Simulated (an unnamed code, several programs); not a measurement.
RbBH₄ (F-43m) from a database structure, relaxed with r2SCAN in the unnamed code (plane waves, PAW): the symmetry is F-43m (No. 216, cubic); a = 6.933 Å in the conventional setting, 13.88 Å³ an atom. Around Rb lie 12 H at 2.93 Å and 6 B at 3.47 Å; around B lie 4 H at 1.22 Å and 6 Rb at 3.47 Å; around H lie 1 B at 1.22 Å and 3 Rb at 2.93 Å. The cell was then scaled with its shape and fractional coordinates held, which makes it stiffer than a relaxed compression. (Simulation; spin polarisation is off.)

```csv
V (Å³/atom),E (meV/atom)
13.051,6.21
13.884,0.00
14.300,1.28
14.717,5.01
```

(1) Pass a cubic E = c₀ + c₁u + c₂u² + c₃u³, with u = V − 13.988 Å³, through these points.

(2) Where is the minimum, and what bulk modulus follows?

(3) Predict the energy and the pressure at the withheld volume, 13.467 Å³.

Answers

(1) c₀ = 0.07, c₁ = +1.512, c₂ = 7.825, c₃ = -0.8331 (meV and Å³).

(2) dE/du = 0 at u = -0.095, so V₀ = 13.89 Å³. B = V₀ d²E/dV² = 13.89 × (2c₂ + 6c₃u) = 13.89 × 16.126 = 224 meV/Å³, and 1 meV/Å³ is 0.16022 GPa: 36 GPa. A third-order Birch-Murnaghan fit to all five points gives 13.89 Å³ and 36 GPa.

(3) With u = -0.521: E ≈ 1.52 meV and P = −dE/dV ≈ +1.17 GPa. The run gives 1.51 meV and, from its stress, +1.17 GPa.

Time and hardware: 5 of the runs behind this (r2SCAN single point; inputs of 6 atoms) took 4.8 to 5.3 s of wall time each (median 4.8 s), on 2 threads of Arm Neoverse N1. Launch command: `dft run input.yaml --threads 2 --pin off --max-ram 3686MiB --backend cpu --events-out ev --progress --plain --runs-dir out`. The hosts were shared with other jobs. The unnamed code was a development build.
